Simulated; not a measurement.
**CaZn2P2 under compression: one row to predict**

The cell was found by a structure search, and a cell as deposited in COD relaxes into it.

Method: DFT PBE, scalar-relativistic, plane waves, PAW. Plane waves to 420 eV, a 12×12×4 mesh through Γ for the 5-atom cell and 0.02 eV Gaussian smearing; no spin polarisation.

```xyz
5
Lattice="4.0422 0.0000 0.0000 -2.0211 3.5006 0.0000 0.0000 0.0000 6.8364" Properties=species:S:1:pos:R:3 pbc="T T T"
Ca    0.0000    0.0000    0.0000
Zn    0.0000    2.3337    4.3311
Zn    2.0211    1.1669    2.5053
P     0.0000    2.3337    1.7900
P     2.0211    1.1669    5.0464
```

The cell was set to several volumes, with shape and atoms relaxed at each where symmetry leaves them free. Pressure is positive in compression, and energies count from the lowest row.

```
row  V (Å³/atom)  P (GPa)  ΔE (meV/atom)  gap on mesh (eV)
  1       17.025    11.24           72.9              0.74
  2       17.606     7.73           38.7              0.78
  3       18.186        ?              ?                 ?
  4       18.767     2.18            3.9              0.84
  5       19.347     0.00            0.0              0.87
  6       19.927    -1.87            3.5              0.90
  7       20.508    -3.47           13.2              0.86
  8       21.282    -5.24           34.4              0.78
```

**Question.** Find B = −V·ΔP/ΔV from rows 4 and 6 and from rows 1 and 2, and from the two its slope B′ and its value B0 at zero pressure.

**Answer.** Rows 4 and 6 give −(18.767 + 19.927)/2 × (-1.87 − (2.18))/(19.927 − 18.767) = 67.5 GPa at a mean pressure of 0.16 GPa. Rows 1 and 2 give −(17.025 + 17.606)/2 × (7.73 − (11.24))/(17.606 − 17.025) = 104.6 GPa at a mean pressure of 9.48 GPa. So B′ = (104.6 − 67.5)/(9.48 − (0.16)) = 3.98 and B0 = 67.5 − 3.98 × (0.16) = 66.9 GPa. A third-order Birch–Murnaghan fit to all the energies gives B0 = 67.2 GPa and B′ = 4.2.

**Question.** Estimate the pressure and energy of row 3.

**Answer.** From row 5, V0 = 19.347 × (1 + (0.00)/66.9) = 19.347 Å³/atom. Murnaghan's form P = (B0/B′)·[(V0/V)^B′ − 1] gives (66.9/3.98) × [(19.347/18.186)^3.98 − 1] = 4.69 GPa; the computed pressure is 4.74 GPa, so the estimate is off by -0.05 GPa. The work of compression from row 4, with the mean of the two pressures, gives ΔE = 3.9 + (4.69 + 2.18)/2 × (18.767 − 18.186)/160.2 × 1000 = 16.4 meV/atom (1 eV/Å³ = 160.2 GPa); the computed value is 16.3 meV/atom.

**Question.** Fit the gap against pressure through the other rows and estimate it at the computed pressure of row 3.

**Answer.** Over the 7 rows the mean pressure is 1.5100 GPa and the mean gap is 0.824 eV. The sums of products of deviations are S_xx = 217.9 and S_xy = -1.289, so the slope is -1.289/217.9 = -0.005916 (r = -0.61, rms misfit 0.04 eV). At 4.74 GPa the line gives 0.824 + (-0.005916) × (4.74 − 1.5100) = 0.80 eV. The computed value is 0.81 eV, so the line is off by -0.01 eV, less than the largest miss among the fitted rows (0.08 eV). The rows follow a line poorly: the gap bends, or the lowest transition changes along the series.

Kohn–Sham gaps at this level usually fall short of measured ones. All volumes keep the k mesh of the relaxed cell. A later test with randomly moved atoms came back to the same energy, though modes that don't fit the test's cell weren't probed.

Wall time of the runs with 5 atoms in the input, where recorded: PBE cell relaxation (3 runs), 7.7 to 26 s each; PBE fixed-volume relaxation (7 runs), 16 to 34 s each. They ran on one thread of Intel Xeon 6975P-C (Granite Rapids). Launch command: `dft run input.yaml --threads 1 --pin off --max-ram 2560MiB --backend cpu --events-out ev --progress --plain --runs-dir out`. This isn't a like-for-like benchmark. The hosts were shared with other jobs. The program was a development build.
